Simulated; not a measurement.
Field gradients of CsPH₄N₂O₂ from run to run

Cell of run 1: a Materials Project structure (computed, not necessarily an observed phase), atoms as given.

Space group P4_32_12 (No. 96); a = 5.6563, c = 15.7218 Å.

```csv
site,Wyckoff,site symmetry,x,y,z
Cs,4a,..2,0.1503,0.8497,0.2500
H5,8b,1,0.9909,0.3671,0.3109
H7,8b,1,0.2126,0.7913,0.8641
P,4a,..2,0.1107,0.1107,0.0000
N,8b,1,0.1420,0.3164,0.0780
O,8b,1,0.1251,0.8451,0.4566
```

One atom of each set is listed.

All runs are DFT with the program (plane waves and PAW, scalar-relativistic unless spin–orbit coupling is named, Γ-centred meshes, Fermi–Dirac smearing where given) in this cell.

Run 1: PBE, atoms as given; 420 eV, 4×4×2 k-points, smearing 0.02 eV.
Run 2: r2SCAN, atoms as given; 500 eV, 4×4×2 k-points, smearing 0.02 eV.
Run 3: PBE with spin–orbit coupling, atoms as given; 420 eV, 4×4×2 k-points, smearing 0.02 eV.

Problem. What does each run give, and what moves the gradients most?

Solution. 

| run | Cs V_zz (η) | H5 V_zz (η) | P V_zz (η) | N V_zz (η) | O V_zz (η) |
| --- | --- | --- | --- | --- | --- |
| 1 | -1.76 (0.35) | 3.35 (0.13) | -3.58 (0.80) | -7.55 (0.10) | 7.94 (0.21) |
| 2 | -1.82 (0.39) | 3.30 (0.14) | -3.83 (0.77) | -7.77 (0.10) | 8.09 (0.20) |
| 3 | -1.76 (0.35) | 3.35 (0.13) | -3.58 (0.80) | -7.55 (0.10) | 7.94 (0.21) |

V_zz in 10²¹ V/m²; 5 of the 6 sets of like atoms are followed. Against run 1, the gradient tensors on these sites move by at most 0.24 in run 2 (P), 0.00 in run 3. Taken one at a time, the functional (r2SCAN with its higher cutoff) moves the tensors on these sites by up to 0.24 (largest principal value of the change, on P), spin–orbit coupling by 0.00.

In run 2 the atoms aren't at the calculated equilibrium (largest force 0.65 eV/Å).

Run times: 3 timed runs behind this (inputs of 40 atoms) took 57 s to 12 min of wall time each, on one thread of Intel Xeon Platinum 8559C (Emerald Rapids). Launch command: `dft run input.yaml --threads 1 --pin off --max-ram 3072MiB --backend cpu --events-out ev --progress --plain --runs-dir out`. The hosts were shared, so the times are rough. The program was a development build.
